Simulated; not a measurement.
# Ag3PSe4: a short molecular-dynamics run

A trajectory of Ag3PSe4, a database structure with 16 atoms that was not relaxed first: 40 steps of 3 fs at constant energy, with velocities drawn for 300 K.

Method: DFT PBE, plane waves, PAW, scalar-relativistic, no spin polarisation.

## 1. The system as given

The cell holds 16 atoms (Ag6P2Se8): a = 7.703 Å, b = 6.672 Å, c = 6.390 Å, α = 90.00°, β = 90.00°, γ = 90.00°.

As a file:

```xyz
16
Lattice="7.7026 0.0000 0.0000 0.0000 6.6718 0.0000 0.0000 0.0000 6.3903" Properties=species:S:1:pos:R:3 pbc="T T T"
Se    3.8513    2.4001    0.8355
Se    0.0000    4.2717    4.0307
Se    1.9757    0.8956    4.0424
Se    1.8756    5.7762    0.8473
Se    5.7269    0.8956    4.0424
Se    5.8270    5.7762    0.8473
P     3.8513    4.4724    6.3302
P     0.0000    2.1994    3.1351
Ag    3.8513    2.3477    3.1911
Ag    0.0000    4.3240    6.3863
Se    3.8513    4.5450    4.1870
Se    0.0000    2.1268    0.9918
Ag    1.9534    1.1480    6.3034
Ag    1.8979    5.5238    3.1082
Ag    5.7492    1.1480    6.3034
Ag    5.8047    5.5238    3.1082
```

## 2. Dynamics

Contents of input.yaml:

```yaml
crystal:
  lattice:
    - [7.702604, 0.0, 0.0]
    - [0.0, 6.671783, 0.0]
    - [0.0, 0.0, 6.390286]
  atoms:
    - { symbol: Se, position: [0.5, 0.35974, 0.13075] }
    - { symbol: Se, position: [0.0, 0.64026, 0.63075] }
    - { symbol: Se, position: [0.2565, 0.13423, 0.63259] }
    - { symbol: Se, position: [0.2435, 0.86577, 0.13259] }
    - { symbol: Se, position: [0.7435, 0.13423, 0.63259] }
    - { symbol: Se, position: [0.7565, 0.86577, 0.13259] }
    - { symbol: P, position: [0.5, 0.67035, 0.9906] }
    - { symbol: P, position: [0.0, 0.32965, 0.4906] }
    - { symbol: Ag, position: [0.5, 0.35189, 0.49937] }
    - { symbol: Ag, position: [0.0, 0.64811, 0.99937] }
    - { symbol: Se, position: [0.5, 0.68123, 0.65521] }
    - { symbol: Se, position: [0.0, 0.31877, 0.15521] }
    - { symbol: Ag, position: [0.2536, 0.17207, 0.9864] }
    - { symbol: Ag, position: [0.2464, 0.82793, 0.4864] }
    - { symbol: Ag, position: [0.7464, 0.17207, 0.9864] }
    - { symbol: Ag, position: [0.7536, 0.82793, 0.4864] }
kpoints:
  mp_grid: { grid: [2, 2, 3] }
magnetization:
  spin_polarized: false
scf:
  occupations: { method: fermi_dirac, width: 0.1 }
hamiltonian:
  pseudopotentials: { kind: paw }
  xc: pbe
basis:
  ecutwfc: 420
md:
  timestep: 3.0
  n_steps: 40
  ensemble: nve
  temperature: 300.0
  initial_velocities: maxwell_boltzmann
  seed: 545409
```

Command:

```console
$ dft run input.yaml --threads 2 --pin off --max-ram 2560MiB --backend cpu --events-out ev --progress --plain --runs-dir out
```

Standard output:

```text
Warning: md: disabling space-group detection — thermal motion breaks the input geometry's symmetry, so no spatial operation reduces the k-mesh or symmetrises the density; time reversal is kept, so that k and −k are solved as one point where they differ and the mesh holds both, and exact exchange and, on two spinor components, a DFT+U term hold to it where the run has them: on two components no moment then forms, and a state that bears one, which a typed moment (crystal.atoms[].spin; refused beside efield: under a hybrid functional) reaches, can lie lower, under hf by electronvolts; crystal.symmetry.detect: false (a key that needs symmetry detection or time reversal refuses this as the deck is read) with time_reversal: false beside it drops time reversal too
Warning: RAYON_NUM_THREADS=2 ignored (pool sized by the plan → 2); use --threads N
Engine: dft, x86_64-unknown-linux-gnu
Pseudopotentials: kind: paw
Pseudopotential: Se, paw, valence charge 16, recommended cutoff 420 eV (normal), Se.paw
Pseudopotential: P, paw, valence charge 5, recommended cutoff 420 eV (normal), P.paw
Pseudopotential: Ag, paw, valence charge 19, recommended cutoff 420 eV (normal), Ag.paw
Functional definition: PBE
  parameter kappa = 0.804
  parameter beta = 0.06672455060314922
  exchange = pbe_x(kappa = kappa, mu = beta*pi^2/3)
  correlation = pbe_c(beta = beta)
Crystal: 16 atoms, lattice volume = 328.397 Å³
Basis set: ecut = 420 eV, 6399 PW (Γ), exchange–correlation on 108×90×90 points (8 copies of the dense FFT grid, shifted against one another)
Bands: 152, of which v1, the nominal top of the filled ones, is band 126 counted from 1 (125 counted from 0)
Symmetry: 1 space group operations
k-points: 8 of 12 (time reversal used)
Non-local potential: Se, projectors of the file, l = 0: 2, l = 1: 2, l = 2: 3, l = 3: 1
Non-local potential: P, projectors of the file, l = 0: 2, l = 1: 2, l = 2: 2
Non-local potential: Ag, projectors of the file, l = 0: 3, l = 1: 2, l = 2: 2, l = 3: 1
PAW form: soft (Blöchl's): semilocal exchange-correlation on the pseudo side does not see the compensation charge
PAW one-centre angular grid: Se, 590 points (default); XC on 64 Gauss nodes
PAW one-centre angular grid: P, 110 points (default); XC on 64 Gauss nodes
PAW one-centre angular grid: Ag, 590 points (default); XC on 64 Gauss nodes
Initial density: superposition of atomic densities (neutral atoms: chi_scale 0, normalization atom), corrected by the library's trained network
Initial wavefunctions: pseudopotential atomic-orbital guess
Functional: x = pbe(κ = 0.804, μ = 0.2195149727645171), c = pbe(β = 0.06672455060314922)
SCF iter   1: F=—  HF=-90801.056320 eV  |F-HF|=—  |Δ(HF+E_count)|=         —  Δρ=2.32e-3  dr2=1.62e-2  ethr=1.77e-3  ⟨swp⟩=6.0  Hψ=4483  notcnv=0  defer=18
preconditioner: auto → LDOS  [metal: Δε(μ)=0.068 eV  Ē_g=10.595 eV  σ=0.100 eV  W_gap=0.17  n_scr=90 (ndim 8)  ℏωp=22.8 eV  f_vac=0.070  D(μ)=4.56/eV (n_scr^D=18)  β→1.0]
SCF iter   2: F=—  HF=-90801.058803 eV  |F-HF|=—  |Δ(HF+E_count)|=   2.48e-3  Δρ=9.34e-4  dr2=3.93e-3  ethr=6.43e-6  ⟨swp⟩=3.0  Hψ=2285  notcnv=0  defer=59
SCF iter   3: F=—  HF=-90801.057975 eV  |F-HF|=—  |Δ(HF+E_count)|=   8.28e-4  Δρ=3.66e-4  dr2=8.66e-4  ethr=1.56e-6  ⟨swp⟩=2.0  Hψ=1586  notcnv=0  defer=59
SCF iter   4: F=—  HF=-90801.057759 eV  |F-HF|=—  |Δ(HF+E_count)|=   2.16e-4  Δρ=7.71e-5  dr2=2.65e-5  ethr=3.44e-7  ⟨swp⟩=2.1  Hψ=1554  notcnv=0  defer=59
SCF iter   5: F=—  HF=-90801.057666 eV  |F-HF|=—  |Δ(HF+E_count)|=   9.30e-5  Δρ=2.53e-5  dr2=2.80e-6  ethr=1.05e-8  ⟨swp⟩=2.9  Hψ=1821  notcnv=0  defer=59
SCF iter   6: F=—  HF=-90801.057703 eV  |F-HF|=—  |Δ(HF+E_count)|=   3.69e-5  Δρ=6.33e-6  dr2=1.60e-7  ethr=1.11e-9  ⟨swp⟩=3.2  Hψ=2115  notcnv=0  defer=59
SCF iter   7: F=—  HF=-90801.057703 eV  |F-HF|=—  |Δ(HF+E_count)|=   3.07e-8  Δρ=2.70e-6  dr2=3.60e-8  ethr=6.35e-12  ⟨swp⟩=5.0  Hψ=4498  notcnv=0
SCF iter   8: F=-90801.057703 eV  HF=-90801.057703 eV  |F-HF|=1.16e-10  |Δ(HF+E_count)|=   3.96e-9  Δρ=8.07e-7  dr2=2.93e-9  ethr=6.35e-12  ⟨swp⟩=4.8  Hψ=3668  notcnv=0
SCF 1 converged in 8 iterations: F = -90801.057703 eV  dr2 = 2.93e-9
md step     0: t =     0.00 fs  T =   300.0 K  F+E_penalty+E_count = -90801.05770290 eV  E_kin = 0.581670 eV  conserved = -90800.47603291 eV  (8 SCF iters)
Initial density: handed on by an earlier stage of this run
Initial wavefunctions: those handed on with the density
iter 1 solved again at ethr=2.05e-6 eV; its pass at ethr=3.10e-3 eV (dr2=5.15e-3 eV) is discarded
SCF iter   1: F=—  HF=-90801.142059 eV  |F-HF|=—  |Δ(HF+E_count)|=         —  Δρ=1.01e-3  dr2=5.10e-3  ethr=2.05e-6  ⟨swp⟩=2.9  Hψ=5871  notcnv=0
preconditioner: auto → LDOS  [metal: Δε(μ)=0.061 eV  Ē_g=10.609 eV  σ=0.100 eV  W_gap=0.15  n_scr=90 (ndim 8)  ℏωp=22.8 eV  f_vac=0.069  D(μ)=4.33/eV (n_scr^D=18)  β→1.0]
SCF iter   2: F=—  HF=-90801.141658 eV  |F-HF|=—  |Δ(HF+E_count)|=   4.01e-4  Δρ=5.73e-4  dr2=2.10e-3  ethr=2.02e-6  ⟨swp⟩=2.0  Hψ=1982  notcnv=0
SCF iter   3: F=—  HF=-90801.141129 eV  |F-HF|=—  |Δ(HF+E_count)|=   5.29e-4  Δρ=1.77e-4  dr2=2.75e-4  ethr=8.34e-7  ⟨swp⟩=2.0  Hψ=1980  notcnv=0
SCF iter   4: F=—  HF=-90801.141067 eV  |F-HF|=—  |Δ(HF+E_count)|=   6.19e-5  Δρ=4.07e-5  dr2=9.19e-6  ethr=1.09e-7  ⟨swp⟩=2.1  Hψ=1637  notcnv=0
SCF iter   5: F=—  HF=-90801.141021 eV  |F-HF|=—  |Δ(HF+E_count)|=   4.62e-5  Δρ=1.00e-5  dr2=4.68e-7  ethr=3.65e-9  ⟨swp⟩=3.1  Hψ=1844  notcnv=0
SCF iter   6: F=—  HF=-90801.141021 eV  |F-HF|=—  |Δ(HF+E_count)|=   1.80e-9  Δρ=3.51e-6  dr2=5.75e-8  ethr=1.86e-10  ⟨swp⟩=2.8  Hψ=2100  notcnv=0
SCF iter   7: F=-90801.141021 eV  HF=-90801.141021 eV  |F-HF|=5.82e-11  |Δ(HF+E_count)|=   3.03e-9  Δρ=1.06e-6  dr2=4.59e-9  ethr=6.35e-12  ⟨swp⟩=5.0  Hψ=3845  notcnv=0
SCF 2 converged in 7 iterations: F = -90801.141021 eV  dr2 = 4.59e-9
md step     1: t =     3.00 fs  T =   343.1 K  F+E_penalty+E_count = -90801.14102059 eV  E_kin = 0.665231 eV  conserved = -90800.47578968 eV  (7 SCF iters)
iter 1 solved again at ethr=2.79e-6 eV; its pass at ethr=3.10e-3 eV (dr2=7.03e-3 eV) is discarded
SCF iter   1: F=—  HF=-90801.338766 eV  |F-HF|=—  |Δ(HF+E_count)|=         —  Δρ=1.16e-3  dr2=6.78e-3  ethr=2.79e-6  ⟨swp⟩=2.4  Hψ=5832  notcnv=0
preconditioner: auto → LDOS  [metal: Δε(μ)=0.071 eV  Ē_g=10.613 eV  σ=0.100 eV  W_gap=0.17  n_scr=90 (ndim 8)  ℏωp=22.8 eV  f_vac=0.068  D(μ)=4.09/eV (n_scr^D=18)  β→1.0]
SCF iter   2: F=—  HF=-90801.338140 eV  |F-HF|=—  |Δ(HF+E_count)|=   6.26e-4  Δρ=6.66e-4  dr2=2.81e-3  ethr=2.69e-6  ⟨swp⟩=2.1  Hψ=1985  notcnv=0
SCF iter   3: F=—  HF=-90801.337493 eV  |F-HF|=—  |Δ(HF+E_count)|=   6.47e-4  Δρ=1.85e-4  dr2=2.94e-4  ethr=1.11e-6  ⟨swp⟩=2.0  Hψ=1979  notcnv=0
SCF iter   4: F=—  HF=-90801.337422 eV  |F-HF|=—  |Δ(HF+E_count)|=   7.14e-5  Δρ=4.71e-5  dr2=1.22e-5  ethr=1.17e-7  ⟨swp⟩=2.1  Hψ=1638  notcnv=0
SCF iter   5: F=—  HF=-90801.337418 eV  |F-HF|=—  |Δ(HF+E_count)|=   3.57e-6  Δρ=1.05e-5  dr2=4.05e-7  ethr=4.86e-9  ⟨swp⟩=3.1  Hψ=1886  notcnv=0
SCF iter   6: F=—  HF=-90801.337418 eV  |F-HF|=—  |Δ(HF+E_count)|=   4.83e-8  Δρ=3.55e-6  dr2=4.59e-8  ethr=1.61e-10  ⟨swp⟩=2.8  Hψ=1877  notcnv=0
SCF iter   7: F=-90801.337418 eV  HF=-90801.337418 eV  |F-HF|=9.60e-10  |Δ(HF+E_count)|=   1.26e-8  Δρ=1.04e-6  dr2=4.12e-9  ethr=6.35e-12  ⟨swp⟩=5.0  Hψ=3811  notcnv=0
SCF 3 converged in 7 iterations: F = -90801.337418 eV  dr2 = 4.12e-9
md step     2: t =     6.00 fs  T =   444.1 K  F+E_penalty+E_count = -90801.33741816 eV  E_kin = 0.861161 eV  conserved = -90800.47625700 eV  (7 SCF iters)
[... from here on, the SCF cycles and remarks between the steps are left out ...]
md step     3: t =     9.00 fs  T =   599.3 K  F+E_penalty+E_count = -90801.63948412 eV  E_kin = 1.162007 eV  conserved = -90800.47747697 eV  (7 SCF iters)
md step     4: t =    12.00 fs  T =   798.8 K  F+E_penalty+E_count = -90802.02815557 eV  E_kin = 1.548800 eV  conserved = -90800.47935600 eV  (7 SCF iters)
md step     5: t =    15.00 fs  T =  1027.7 K  F+E_penalty+E_count = -90802.47428246 eV  E_kin = 1.992578 eV  conserved = -90800.48170471 eV  (5 SCF iters)
md step     6: t =    18.00 fs  T =  1267.4 K  F+E_penalty+E_count = -90802.94169524 eV  E_kin = 2.457390 eV  conserved = -90800.48430485 eV  (4 SCF iters)
md step     7: t =    21.00 fs  T =  1497.7 K  F+E_penalty+E_count = -90803.39084027 eV  E_kin = 2.903894 eV  conserved = -90800.48694623 eV  (4 SCF iters)
md step     8: t =    24.00 fs  T =  1698.4 K  F+E_penalty+E_count = -90803.78239708 eV  E_kin = 3.292984 eV  conserved = -90800.48941321 eV  (4 SCF iters)
md step     9: t =    27.00 fs  T =  1851.3 K  F+E_penalty+E_count = -90804.08093907 eV  E_kin = 3.589489 eV  conserved = -90800.49145030 eV  (4 SCF iters)
md step    10: t =    30.00 fs  T =  1942.5 K  F+E_penalty+E_count = -90804.25905760 eV  E_kin = 3.766311 eV  conserved = -90800.49274637 eV  (9 SCF iters)
md step    11: t =    33.00 fs  T =  1964.5 K  F+E_penalty+E_count = -90804.30204905 eV  E_kin = 3.809052 eV  conserved = -90800.49299675 eV  (5 SCF iters)
md step    12: t =    36.00 fs  T =  1918.7 K  F+E_penalty+E_count = -90804.21215310 eV  E_kin = 3.720086 eV  conserved = -90800.49206671 eV  (4 SCF iters)
md step    13: t =    39.00 fs  T =  1815.3 K  F+E_penalty+E_count = -90804.00994531 eV  E_kin = 3.519753 eV  conserved = -90800.49019267 eV  (4 SCF iters)
md step    14: t =    42.00 fs  T =  1672.1 K  F+E_penalty+E_count = -90803.73015124 eV  E_kin = 3.242112 eV  conserved = -90800.48803962 eV  (5 SCF iters)
md step    15: t =    45.00 fs  T =  1508.6 K  F+E_penalty+E_count = -90803.41141667 eV  E_kin = 2.925007 eV  conserved = -90800.48640972 eV  (4 SCF iters)
md step    16: t =    48.00 fs  T =  1340.4 K  F+E_penalty+E_count = -90803.08459523 eV  E_kin = 2.598945 eV  conserved = -90800.48564990 eV  (5 SCF iters)
md step    17: t =    51.00 fs  T =  1177.3 K  F+E_penalty+E_count = -90802.76791608 eV  E_kin = 2.282576 eV  conserved = -90800.48534048 eV  (4 SCF iters)
md step    18: t =    54.00 fs  T =  1025.2 K  F+E_penalty+E_count = -90802.47273293 eV  E_kin = 1.987784 eV  conserved = -90800.48494849 eV  (5 SCF iters)
md step    19: t =    57.00 fs  T =   890.1 K  F+E_penalty+E_count = -90802.21052076 eV  E_kin = 1.725719 eV  conserved = -90800.48480192 eV  (5 SCF iters)
md step    20: t =    60.00 fs  T =   775.6 K  F+E_penalty+E_count = -90801.98910901 eV  E_kin = 1.503762 eV  conserved = -90800.48534695 eV  (9 SCF iters)
md step    21: t =    63.00 fs  T =   682.8 K  F+E_penalty+E_count = -90801.80912284 eV  E_kin = 1.323967 eV  conserved = -90800.48515591 eV  (6 SCF iters)
md step    22: t =    66.00 fs  T =   620.0 K  F+E_penalty+E_count = -90801.68424792 eV  E_kin = 1.202042 eV  conserved = -90800.48220572 eV  (6 SCF iters)
md step    23: t =    69.00 fs  T =   612.1 K  F+E_penalty+E_count = -90801.66496531 eV  E_kin = 1.186837 eV  conserved = -90800.47812846 eV  (5 SCF iters)
md step    24: t =    72.00 fs  T =   688.8 K  F+E_penalty+E_count = -90801.81256297 eV  E_kin = 1.335418 eV  conserved = -90800.47714462 eV  (5 SCF iters)
md step    25: t =    75.00 fs  T =   856.1 K  F+E_penalty+E_count = -90802.14023166 eV  E_kin = 1.659858 eV  conserved = -90800.48037348 eV  (5 SCF iters)
md step    26: t =    78.00 fs  T =  1087.7 K  F+E_penalty+E_count = -90802.59467954 eV  E_kin = 2.108938 eV  conserved = -90800.48574155 eV  (5 SCF iters)
md step    27: t =    81.00 fs  T =  1337.6 K  F+E_penalty+E_count = -90803.08450800 eV  E_kin = 2.593532 eV  conserved = -90800.49097568 eV  (5 SCF iters)
md step    28: t =    84.00 fs  T =  1559.0 K  F+E_penalty+E_count = -90803.51683359 eV  E_kin = 3.022663 eV  conserved = -90800.49417067 eV  (5 SCF iters)
md step    29: t =    87.00 fs  T =  1719.4 K  F+E_penalty+E_count = -90803.82810730 eV  E_kin = 3.333653 eV  conserved = -90800.49445428 eV  (4 SCF iters)
md step    30: t =    90.00 fs  T =  1808.4 K  F+E_penalty+E_count = -90803.99886778 eV  E_kin = 3.506369 eV  conserved = -90800.49249923 eV  (9 SCF iters)
md step    31: t =    93.00 fs  T =  1834.1 K  F+E_penalty+E_count = -90804.04583837 eV  E_kin = 3.556163 eV  conserved = -90800.48967519 eV  (5 SCF iters)
md step    32: t =    96.00 fs  T =  1813.1 K  F+E_penalty+E_count = -90804.00246179 eV  E_kin = 3.515402 eV  conserved = -90800.48705963 eV  (5 SCF iters)
md step    33: t =    99.00 fs  T =  1762.4 K  F+E_penalty+E_count = -90803.90231122 eV  E_kin = 3.417183 eV  conserved = -90800.48512826 eV  (4 SCF iters)
md step    34: t =   102.00 fs  T =  1695.3 K  F+E_penalty+E_count = -90803.77088821 eV  E_kin = 3.286987 eV  conserved = -90800.48390093 eV  (4 SCF iters)
md step    35: t =   105.00 fs  T =  1620.1 K  F+E_penalty+E_count = -90803.62438505 eV  E_kin = 3.141202 eV  conserved = -90800.48318296 eV  (4 SCF iters)
md step    36: t =   108.00 fs  T =  1541.7 K  F+E_penalty+E_count = -90803.47200433 eV  E_kin = 2.989256 eV  conserved = -90800.48274813 eV  (4 SCF iters)
md step    37: t =   111.00 fs  T =  1463.0 K  F+E_penalty+E_count = -90803.31904577 eV  E_kin = 2.836616 eV  conserved = -90800.48243013 eV  (4 SCF iters)
md step    38: t =   114.00 fs  T =  1385.9 K  F+E_penalty+E_count = -90803.16929764 eV  E_kin = 2.687161 eV  conserved = -90800.48213666 eV  (4 SCF iters)
md step    39: t =   117.00 fs  T =  1312.4 K  F+E_penalty+E_count = -90803.02637694 eV  E_kin = 2.544545 eV  conserved = -90800.48183207 eV  (4 SCF iters)
iter 1 solved again at ethr=5.06e-6 eV; its pass at ethr=3.10e-3 eV (dr2=1.27e-2 eV) is discarded
SCF iter   1: F=—  HF=-90802.897531 eV  |F-HF|=—  |Δ(HF+E_count)|=         —  Δρ=1.88e-3  dr2=1.33e-2  ethr=5.06e-6  ⟨swp⟩=2.6  Hψ=6294  notcnv=0
preconditioner: auto → LDOS  [metal: Δε(μ)=0.130 eV  Ē_g=10.432 eV  σ=0.100 eV  W_gap=0.30  n_scr=90 (ndim 8)  ℏωp=22.8 eV  f_vac=0.062  D(μ)=3.34/eV (n_scr^D=14)  β→1.0]
SCF iter   2: F=—  HF=-90802.897868 eV  |F-HF|=—  |Δ(HF+E_count)|=   3.37e-4  Δρ=1.34e-3  dr2=1.38e-2  ethr=5.06e-6  ⟨swp⟩=2.0  Hψ=2166  notcnv=0
SCF iter   3: F=—  HF=-90802.894478 eV  |F-HF|=—  |Δ(HF+E_count)|=   3.39e-3  Δρ=2.87e-4  dr2=7.56e-4  ethr=5.06e-6  ⟨swp⟩=2.0  Hψ=1634  notcnv=0
SCF iter   4: F=—  HF=-90802.894301 eV  |F-HF|=—  |Δ(HF+E_count)|=   1.77e-4  Δρ=8.01e-5  dr2=2.29e-5  ethr=3.00e-7  ⟨swp⟩=2.1  Hψ=1636  notcnv=0
SCF iter   5: F=—  HF=-90802.894248 eV  |F-HF|=—  |Δ(HF+E_count)|=   5.31e-5  Δρ=2.30e-5  dr2=2.08e-6  ethr=9.08e-9  ⟨swp⟩=3.4  Hψ=2236  notcnv=0
SCF iter   6: F=—  HF=-90802.894250 eV  |F-HF|=—  |Δ(HF+E_count)|=   2.41e-6  Δρ=7.10e-6  dr2=1.69e-7  ethr=8.24e-10  ⟨swp⟩=2.1  Hψ=1660  notcnv=0
SCF iter   7: F=-90802.894250 eV  HF=-90802.894250 eV  |F-HF|=2.76e-10  |Δ(HF+E_count)|=   2.00e-8  Δρ=2.00e-6  dr2=1.12e-8  ethr=6.35e-12  ⟨swp⟩=3.2  Hψ=4605  notcnv=0
SCF 41 converged in 7 iterations: F = -90802.894250 eV  dr2 = 1.12e-8
md step    40: t =   120.00 fs  T =  1244.4 K  F+E_penalty+E_count = -90802.89425023 eV  E_kin = 2.412739 eV  conserved = -90800.48151130 eV  (7 SCF iters)
SCF converged after 7 iterations
Free energy (F): -90802.894250 eV
Harris-Foulkes:  -90802.894250 eV  (|F-HF|=2.76e-10)
Internal energy: -90802.777239 eV  (E = F + TS)
E sigma→0 (E₀):  -90802.835745 eV
Entropy (-TS):   -0.117011 eV (-7.313 meV/atom)
Fermi energy:    11.737777 eV
--- Per-component energies (eV) ---
  E_band       = -4771.425654
  E_kinetic    = 4287.250679
  E_local      = -37629.008271  (includes V_loc(G=0)·N_el)
  E_nonlocal   = -4214.051901
  E_hartree    = 17926.293171
  E_xc         = -2079.282945
  E_vxc        = -2335.089073  (∫ρ·V_xc dr)
  E_paw        = -39842.782682  (= ΣΔE_a)
  E_vpaw       = -733.111724  (= ΣTr[D̂ρ^β])
  E_aug_tail   = -0.002951  (compensation charges beyond the density's cutoff)
  E_ewald      = -29251.192339
  E_smearing   = -0.117011  (= −TS)
  E_closure    = 0.000000  (closes the sum)
  Σ components = -90802.894250   (vs F -90802.894250, Δ=0.00e0)
--- Forces (eV/Å), atoms counted from 1 ---
  atom   1  Se     0.06386392     1.74633717    -1.33359778
  atom   2  Se    -0.01582409    -1.71441005    -1.56432271
  atom   3  Se    -1.21747026     0.36927757    -0.64526984
  atom   4  Se     1.08636792    -0.86927000    -0.92288295
  atom   5  Se     0.49628454     0.71681100    -0.71356377
  atom   6  Se    -0.76933813    -2.32513387    -0.31949569
  atom   7  P      0.13187553     0.17597197    -0.82133968
  atom   8  P      0.51541355     0.80475349    -0.77802976
  atom   9  Ag    -0.09057793    -0.38029996     1.43264880
  atom  10  Ag     0.47671780     0.43642079     1.21601495
  atom  11  Se     0.80124901    -0.21046462     3.15999462
  atom  12  Se     0.78688552     0.34727585     3.35232577
  atom  13  Ag     0.28917123     0.58563277    -0.34582966
  atom  14  Ag    -1.60403192     0.02524728    -0.22916131
  atom  15  Ag    -1.38242142     0.65859887    -1.20763486
  atom  16  Ag     0.43181878    -0.36674422    -0.27991246
  max |Σ_I F_I| component: 5.63e-5 eV/Å
--- MD trajectory: 40 steps, t = 0.0 → 120.0 fs ---
  final state: T = 1244.4 K   F+E_penalty+E_count = -90802.89425023 eV   E_kin = 2.412739 eV
  conserved energy: peak-to-peak 1.866e-2 eV (1.167e-3 eV/atom) over 120.0 fs
```

Run time: 4.2 min. Hardware: 2 threads of Intel Xeon 6975P-C (Granite Rapids), shared host; peak memory 1.2 GiB.

## 3. The trajectory

One step in 3; energies are changes from step 0; msd is the mean square displacement from the start, the centre of mass held:

```csv
time (fs),T (K),potential energy change (meV/atom),total energy change (meV/atom),msd Se (Å²),msd Ag (Å²),msd P (Å²)
0.0,300,0.0,0.00,0.000,0.000,0.000
9.0,599,-36.4,-0.09,0.001,0.001,0.001
18.0,1267,-117.7,-0.52,0.007,0.003,0.010
27.0,1851,-189.0,-0.96,0.025,0.008,0.035
36.0,1919,-197.2,-1.00,0.057,0.015,0.070
45.0,1509,-147.1,-0.65,0.101,0.024,0.082
54.0,1025,-88.4,-0.56,0.142,0.034,0.056
63.0,683,-47.0,-0.57,0.163,0.044,0.022
72.0,689,-47.2,-0.07,0.156,0.053,0.010
81.0,1338,-126.7,-0.93,0.128,0.060,0.011
90.0,1808,-183.8,-1.03,0.095,0.066,0.024
99.0,1762,-177.8,-0.57,0.071,0.071,0.042
108.0,1542,-150.9,-0.42,0.058,0.076,0.051
117.0,1312,-123.0,-0.36,0.055,0.085,0.051
120.0,1244,-114.8,-0.34,0.055,0.090,0.050
```

time (fs), T (K) and a bar:
```
      0.0        300 
      6.0        444 ###
      9.0        599 #####
     15.0       1028 #############
     21.0       1498 ######################
     27.0       1851 ############################
     30.0       1942 ##############################
     36.0       1919 ##############################
     42.0       1672 #########################
     48.0       1340 ###################
     51.0       1177 ################
     57.0        890 ###########
     63.0        683 #######
     69.0        612 ######
     72.0        689 #######
     78.0       1088 ##############
     84.0       1559 #######################
     90.0       1808 ############################
     93.0       1834 ############################
     99.0       1762 ###########################
    105.0       1620 ########################
    111.0       1463 #####################
    114.0       1386 ####################
    120.0       1244 #################
```

Pair distribution over the second half of the run:

```csv
r (Å),g Se–Se,g Se–Ag
0.68,0.00,0.00
0.84,0.00,0.00
1.00,0.00,0.00
1.16,0.00,0.00
1.32,0.00,0.00
1.48,0.00,0.00
1.64,0.00,0.00
1.80,0.00,0.00
1.96,0.00,0.00
2.12,0.00,0.00
2.28,0.00,2.15
2.44,0.00,7.79
2.60,0.00,3.01
2.76,0.00,0.50
2.92,0.00,0.00
3.08,0.22,0.00
```

First peaks of g(r) (not always the tallest), and, where a minimum follows, the mean number of second-named atoms round a first-named one up to the next minimum:

```csv
pair,peak (Å),height,minimum (Å),neighbours
Se–Ag,2.44,7.8,-,-
```

(Part 1 of 2 ends here.)
